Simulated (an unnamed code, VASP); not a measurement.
**Two plane-wave programs on Sr3SnO**

Contents of INCAR:

```
  PREC = Accurate
  ENCUT = 520
  EDIFF = 1E-6
  ISMEAR = 0
  SIGMA = 0.1
  LREAL = False
  LASPH = True
  NELM = 100
  ALGO = Fast
  ISIF = 2
  LWAVE = False
  LCHARG = False
  GGA = CA
  NBANDS = 33
```

KPOINTS

```
Automatic mesh
0
Gamma
  4 4 4
```

The input POSCAR:

```
Sr3SnO
1.0
    5.1200000000      0.0000000000      0.0000000000
    0.0000000000      5.1200000000      0.0000000000
    0.0000000000      0.0000000000      5.1200000000
Sr Sn O
3 1 1
Direct
    0.0000000000      0.5000000000      0.5000000000
    0.5000000000      0.0000000000      0.5000000000
    0.5000000000      0.5000000000      0.0000000000
    0.0000000000      0.0000000000      0.0000000000
    0.5000000000      0.5000000000      0.5000000000
```

Input for the unnamed code:

```yaml
crystal:
  lattice:
    - [5.12, 0.0, 0.0]
    - [0.0, 5.12, 0.0]
    - [0.0, 0.0, 5.12]
  atoms:
    - { symbol: Sr, position: [0.0, 0.5, 0.5] }
    - { symbol: Sr, position: [0.5, 0.0, 0.5] }
    - { symbol: Sr, position: [0.5, 0.5, 0.0] }
    - { symbol: Sn, position: [0.0, 0.0, 0.0] }
    - { symbol: O, position: [0.5, 0.5, 0.5] }
basis:
  ecutwfc: 420
kpoints:
  mp_grid: { grid: [4, 4, 4] }
hamiltonian:
  xc: lda
scf:
  occupations: { method: gaussian, width: 0.1 }
output:
  forces: true
  stress: true
  eigenvalues: true
```

Alike in both runs: task single point; functional LDA; k mesh 4 × 4 × 4; occupations gaussian, width 0.1 eV; no spin polarisation.

|  | VASP | unnamed code |
| --- | --- | --- |
| version | VASP 6.6.1 | unnamed code |
| potentials or method | VASP PAW LDA potentials, release 64 (Sr_sv, Sn_d, O) | scalar-relativistic, plane waves, PAW |
| plane-wave cutoff (eV) | 520 | 420 |
| valence electrons in the cell | 50 | 50 |

The unnamed code gave:

* gap on the k mesh at the Fermi level (eV): none
* pressure (GPa): -2.8

Which values does VASP return?

gap on the k mesh at the Fermi level (eV): none; pressure (GPa): -2.5.

A gap of «none» marks a metal or a gap that the smearing closes.
